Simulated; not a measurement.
The system is TaC.

```
Ta C
1.0
     3.29372    0.00000    0.00000
     1.64686    2.85245    0.00000
     1.64686    0.95082    2.68931
Ta C
1 1
Cartesian
  0.0000 0.0000 0.0000
  3.2937 1.9016 1.3447
```

The cell isn't the ideal one: volume scaled by 1.15.

Below is the output of the program for this cell. Logs are shortened: lines on timing, memory, paths and dates and some standing lists are left out, and cuts for length are marked.

```text
Warning: RAYON_NUM_THREADS=2 ignored (pool sized by the plan → 2); use --threads N
Engine: dft, aarch64-unknown-linux-gnu
Pseudopotentials: kind: paw
Pseudopotential: Ta, paw, valence charge 27, recommended cutoff 520 eV (normal), Ta.paw
Pseudopotential: C, paw, valence charge 4, recommended cutoff 820 eV (normal), C.paw
Functional definition: SPW92
  exchange = slater_x
  correlation = pw_c
Crystal: 2 atoms, lattice volume = 25.267 Å³
Basis set: ecut = 820 eV, 1363 PW (Γ)
Bands: 20, of which v1, the nominal top of the filled ones, is band 16 counted from 1 (15 counted from 0)
Symmetry: 48 space group operations
Space group: Fm-3m (ITA 225), of the structure as read, at distance tolerance 2.9e-5 Å
k-points: 47 of 1000
Non-local potential: Ta, projectors of the file, l = 0: 3, l = 1: 3, l = 2: 2, l = 3: 3
Non-local potential: C, projectors of the file, l = 0: 2, l = 1: 2
PAW form: soft (Blöchl's): semilocal exchange-correlation on the pseudo side does not see the compensation charge
PAW frozen core: Ta, regenerated for the run's functional, and the local potential with it (the file was generated under x = pbe(κ = 0.804, μ = 0.2195149727645171), c = pbe(β = 0.06672455060314922))
PAW frozen core: C, regenerated for the run's functional, and the local potential with it (the file was generated under x = pbe(κ = 0.804, μ = 0.2195149727645171), c = pbe(β = 0.06672455060314922))
PAW one-centre angular grid: Ta, 590 points (default); XC on 96 Gauss nodes
PAW one-centre angular grid: C, 110 points (default); XC on 64 Gauss nodes
Initial density: superposition of atomic densities (chi_scale 0.1, normalization cell, long waves kept (reshape's long-wave potential 0.00 eV rms))
Initial wavefunctions: pseudopotential atomic-orbital guess
Functional: x = slater, c = lda
Listed functional: x = pbe(κ = 0.804, μ = 0.2195149727645171), c = pbe(β = 0.06672455060314922)
Listed functional: x = pbesol(κ = 0.804, μ = 0.12345679012345678), c = pbesol(β = 0.046)
Listed functional: x = rpbe, c = pbe(β = 0.06672455060314922)
Listed functional: x = revpbe(κ = 1.245, μ = 0.2195149727645171), c = pbe(β = 0.06672455060314922)
Listed functional: x = b88, c = lyp
Listed functional: x = r2scan, c = r2scan; τ floored in thin density (d = 2e-4 eV/Å³)
SCF iter   1: F=—  HF=-16775.386792 eV  |F-HF|=—  |Δ(HF+E_count)|=         —  Δρ=9.13e-2  dr2=3.22e0  ethr=3.10e-3  ⟨swp⟩=5.8  Hψ=4267  notcnv=0
[... 10 lines left out ...]
Stability not checked: this state was not tested for a lower state beside it, because cold or Methfessel-Paxton smearing, or corrected tetrahedra, fill the levels in a way that the test cannot read (fill_not_monotonic; see scf.lower_state_search)
Free energy (F): -16774.605491 eV
Harris-Foulkes:  -16774.605491 eV  (|F-HF|=8.60e-9)
Internal energy: -16774.606075 eV  (E = F + TS)
E sigma→0 (E₀):  -16774.605637 eV
Entropy (-TS):   0.000583 eV (0.292 meV/atom)
Fermi energy:    19.764049 eV
--- Per-component energies (eV) ---
  E_band       = -78.116101
  E_kinetic    = 602.528243
  E_local      = -9609.255247  (includes V_loc(G=0)·N_el)
  E_nonlocal   = 2505.004239
  E_hartree    = 3214.842109
  E_xc         = -647.875827
  E_vxc        = -358.283798  (∫ρ·V_xc dr)
  E_paw        = -7199.103673  (= ΣΔE_a)
  E_vpaw       = 352.203451  (= ΣTr[D̂ρ^β])
  E_aug_tail   = -0.000005  (compensation charges beyond the density's cutoff)
  E_ewald      = -5643.441163
  E_core_change = 2.695248  (= ΣΔE_core)
  E_smearing   = 0.000583  (= −TS)
  E_closure    = 0.000000  (closes the sum)
  Σ components = -16774.605491   (vs F -16774.605491, Δ=0.00e0)
--- Forces (eV/Å), atoms counted from 1 ---
  atom   1  Ta    -0.00000000     0.00000000     0.00000000
  atom   2  C      0.00000000    -0.00000000     0.00000000
  max |Σ_I F_I| component: 8.22e-32 eV/Å
--- Stress (GPa, compression-positive) ---
      -41.144664       0.000000      -0.000000
        0.000000     -41.144664      -0.000000
        0.000000      -0.000000     -41.144664
  P = ⅓ Tr σ = -41.1447 GPa (-411.447 kbar)
--- E_xc of listed functionals on the converged density (eV per cell; not total energies) ---
  on the closing iteration's output density plus the core of the run's pseudopotentials (for a meta-GGA, its output tau too, plus the cores' where a run under it adds that), as the run's own E_xc is; on PAW an entry holds the one-centre parts besides; self-consistent for lda alone
  E_xc = -8787.918884  pbe
  E_xc = -8657.413919  pbesol
  E_xc = -8801.757046  rpbe
  E_xc = -8797.800033  revpbe
  E_xc = -8812.898671  blyp
  E_xc = -8799.386624  r2scan
--- Band table (eV; the first three rows and the last of 47) ---
  k-point 0: bands = ["-49.1760", "-15.4253", "-15.4253", "-15.4253", "-1.0574", "-1.0521", "-1.0521", "-1.0521", "-1.0259", "-1.0259", "-1.0259", "6.1493", "18.7175", "18.7175", "18.7175", "19.5015", "19.5015", "19.5015", "20.3478", "20.3478"]
  k-point 1: bands = ["-49.1738", "-15.4681", "-15.4300", "-15.4300", "-1.0561", "-1.0526", "-1.0504", "-1.0504", "-1.0279", "-1.0279", "-1.0258", "6.3828", "17.6552", "18.0577", "18.0577", "19.1792", "19.1792", "19.9944", "21.7944", "21.7944"]
  k-point 2: bands = ["-49.1678", "-15.5785", "-15.4423", "-15.4423", "-1.0558", "-1.0509", "-1.0461", "-1.0461", "-1.0330", "-1.0330", "-1.0256", "7.0457", "16.0070", "16.8200", "16.8200", "19.7608", "19.7608", "20.4503", "23.7753", "23.7753"]
  k-point 46: bands = ["-49.1444", "-15.7327", "-15.6606", "-15.5836", "-1.0466", "-1.0449", "-1.0435", "-1.0390", "-1.0374", "-1.0372", "-1.0372", "8.8059", "15.3294", "15.3793", "15.4020", "20.4374", "21.9435", "23.1378", "23.6723", "24.9953"]
```

**Question.** What input gives this log?

**Answer.** Ladder of functionals with LDA, no spin polarisation. The files as run (others can give the same):

input.yaml
```yaml
crystal:
  lattice:
    - [3.29372301, 0.0, 0.0]
    - [1.646861505, 2.8524477997, 0.0]
    - [1.646861505, 0.9508159332, 2.6893135762]
  atoms:
    - { symbol: Ta, position: [0.0, 0.0, 0.0] }
    - { symbol: C, position: [0.5, 0.5, 0.5] }
hamiltonian:
  xc: lda
  pseudopotentials: { kind: paw, source: dft }
kpoints:
  mp_grid: { grid: [10, 10, 10] }
scf:
  occupations: { method: methfessel_paxton, width: 0.1 }
output:
  forces: true
  stress: true
  eigenvalues: true
  xc_energy_on_converged_density: [pbe, pbesol, rpbe, revpbe, blyp, r2scan]
```

Potentials or basis: built-in PAW earlier set.
Run with:
```console
$ dft run input.yaml --threads 2 --pin off --max-ram 5120MiB --backend cpu --events-out ev --progress --plain --runs-dir out
```

Caveat: the PAW data sets come from PBE, with cores solved anew for the run's functional, which leaves a small shift of forces and pressure.

Timing: the run behind this (2 atoms in its input) took 2.1 s of wall time on 2 threads of Arm Neoverse V1, with a peak memory of 0.34 GiB. The host was shared with other jobs. The program was a development build.
